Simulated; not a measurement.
# SnAu: how settings move the results

The task here is to estimate one member of a computed series from the others.

The COD entry's cell or inner coordinates are ideal or old and differ from later refinements, so a difference from it is no clean test against experiment.

Computed with an electronic-structure code (DFT PBE, scalar-relativistic, plane waves, PAW for the base; runs at other levels say so in their headings and inputs, unless a step's input says otherwise).

## The structure to begin with

The structure is hexagonal, space group P6_3/mmc (No. 194). Conventional cell: a = 4.314 Å, b = 4.314 Å, c = 5.512 Å, α = 90.00°, β = 90.00°, γ = 120.00°. Sn (site symmetry -6m2) is surrounded by 6 Au at 2.85 Å. Au (site symmetry -3m) has 2 Au at 2.76 Å and 6 Sn at 2.85 Å as nearest neighbours.

Coordinates:

```
Sn Au
1.0
     4.31400    0.00000    0.00000
    -2.15700    3.73603    0.00000
     0.00000    0.00000    5.51200
Sn Au
2 2
Direct
  0.33333 0.66667 0.25000
  0.66667 0.33333 0.75000
  0.00000 0.00000 0.00000
  0.00000 0.00000 0.50000
```

The structure comes from the Crystallography Open Database; it is used as listed.

The first run:

input.yaml reads:

```yaml
crystal:
  lattice:
    - [4.3139984447, 0.0, 0.0]
    - [-2.1569992223, 3.736032245, 0.0]
    - [0.0, 0.0, 5.512]
  atoms:
    - { symbol: Sn, position: [0.3333333333, 0.6666666667, 0.25] }
    - { symbol: Sn, position: [0.6666666667, 0.3333333333, 0.75] }
    - { symbol: Au, position: [0.0, 0.0, 0.0] }
    - { symbol: Au, position: [0.0, 0.0, 0.5] }
basis:
  ecutwfc: 420
kpoints:
  mp_grid: { grid: [6, 6, 4] }
hamiltonian:
  xc: pbe
scf:
  occupations: { method: gaussian, width: 0.1 }
output:
  forces: true
  stress: true
  eigenvalues: true
```

Command:

```console
dft run input.yaml --threads 1 --pin off --max-ram 2560MiB --backend cpu --events-out ev --progress --plain --runs-dir out
```

Steps of the session up to this table: A first look at the start; Base run on a denser mesh; Relaxing with functional LDA; Relaxing with functional PBEsol; Relaxing with functional PBE; Relaxing with functional r2SCAN.

One of the session's tables, all rows but one given; the rest of the session is left out.

| functional | a (Å) | c (Å) | volume (Å³/atom) |
| --- | --- | --- | --- |
| LDA | 4.294 | 5.506 | 21.98 |
| PBEsol | 4.335 | 5.553 | 22.59 |
| PBE | 4.414 | 5.670 | 23.92 |
| r2SCAN | ? | ? | ? |

Q: Estimate the row for r2SCAN from the others.

As computed: a (Å): 4.355; c (Å): 5.607; volume (Å³/atom): 23.03. In the column «a (Å)» it lies between PBEsol (4.335) and PBE (4.414).

Caveats from the session: The reported cell holds thermal expansion and zero-point motion, which these runs lack, so a slightly small volume is expected.

Wall times with 4 atoms in the input, where recorded: PBE single point (2 runs), 4.3 to 21 s each; PBEsol cell relaxation, 74 s; LDA cell relaxation, 76 s; PBE cell relaxation, 1.7 min; r2SCAN cell relaxation, 3.6 min. They ran on one thread of Arm Neoverse V1. This isn't a like-for-like benchmark. The hosts were shared, so the times are rough. The program was a development build.
